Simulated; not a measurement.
YVO4: the effect of functional

The system is YVO4.

```
Y V O
1.0
    -3.55000    3.55000    3.13500
     3.55000   -3.55000    3.13500
     3.55000    3.55000   -3.13500
Y V O
2 2 8
Cartesian
  0.0000 3.5500 1.5675
  0.0000 0.0000 0.0000
  3.5500 0.0000 1.5675
  0.0000 0.0000 3.1350
  1.3490 0.0000 4.0755
  3.5500 1.3490 2.5080
  2.2010 3.5500 0.9405
  3.5500 -1.3490 2.5080
  4.8990 0.0000 0.6270
  3.5500 2.2010 -0.9405
  2.2010 0.0000 0.6270
  0.0000 1.3490 2.1945
```

Alike in all runs:

* Program: an electronic-structure code
* Task: band structure
* Potentials or basis: all-electron LAPW, scalar-relativistic
* Basis error allowed: 0.002 eV/atom
* k mesh: 6 × 6 × 6
* Occupations: fermi-dirac, width 0.05 eV
* Spin: collinear spin, ferromagnetic start
* Starting moments: [0.0, 0.0, 2.0, 2.0, 0.0, 0.0, 0.0, 0.0, 0.0, 0.0, 0.0, 0.0] μB

Task: One run gave: gap on the mesh 3.15 eV; pressure 8.2 GPa; largest force 3.37 eV/Å. Which functional did it use?
A. LDA
B. r2SCAN
C. PBEsol

Result: C.

```csv
functional,cutoff,gap on the mesh (eV),pressure (GPa),largest force (eV/Å)
LDA,544 eV (chosen from the basis error),3.08,3.8,3.17
PBEsol,543 eV (chosen from the basis error),3.15,8.2,3.37
r2SCAN,544 eV (chosen from the basis error),3.62,9.7,3.33
```

Caveats: forces of over 1 eV/Å show positions far from the minimum, so gaps and moduli don't describe the material at rest; the starting moments weren't kept.

Runs at the PBE level aren't shown here.

Wall-clock times with 12 atoms in the input: LDA band structure, 2.9 min; PBEsol band structure, 3 min; r2SCAN band structure, 3.7 min. They ran on 8 threads of Intel Xeon Platinum 8375C (Ice Lake). Launch command: `dft run input.yaml --threads 8 --pin off --max-ram 28672MiB --backend cpu --events-out ev --progress --plain --runs-dir out`. Each time covers all that its run computed. The hosts were shared, so the times are rough. The program was a development build.
